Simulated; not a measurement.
SiO2:

```
Si O
1.0
     8.27706    0.00000    0.00000
     0.00000    4.40434    2.48102
     0.00000   -4.40434    2.48102
Si O
4 8
Direct
  0.06267 0.65976 0.33133
  0.56267 0.33133 0.65976
  0.43733 0.65976 0.33133
  0.93733 0.33133 0.65976
  0.95668 0.96807 0.53467
  0.50000 0.39658 0.39658
  0.04332 0.53467 0.96807
  0.75000 0.42639 0.73877
  0.45668 0.53467 0.96807
  0.25000 0.73877 0.42639
  0.54332 0.96807 0.53467
  0.00000 0.39658 0.39658
```

The cell comes from a database or a generator and needn't be the stable form of this composition.

Program: an electronic-structure code. Alike in all runs: task single point; level PBE; potentials or basis built-in PAW; no spin polarisation; cell as given; smearing fermi-dirac 0.05 eV. Hardware: 4 threads of Arm Neoverse V1, on a shared host.

Order these runs on this cell by their wall time, lowest first.
A. k mesh 1 × 2 × 2; cutoff (eV) 420; mesh quality coarse
B. k mesh 4 × 6 × 6; cutoff (eV) 300; mesh quality not flagged
C. k mesh 2 × 4 × 4; cutoff (eV) 420; mesh quality not flagged

A (0.67 s), C (2.4 s), B (6.8 s).

Caveats: some runs use coarse meshes; the cutoff lies under the one recommended for these potentials (some runs).
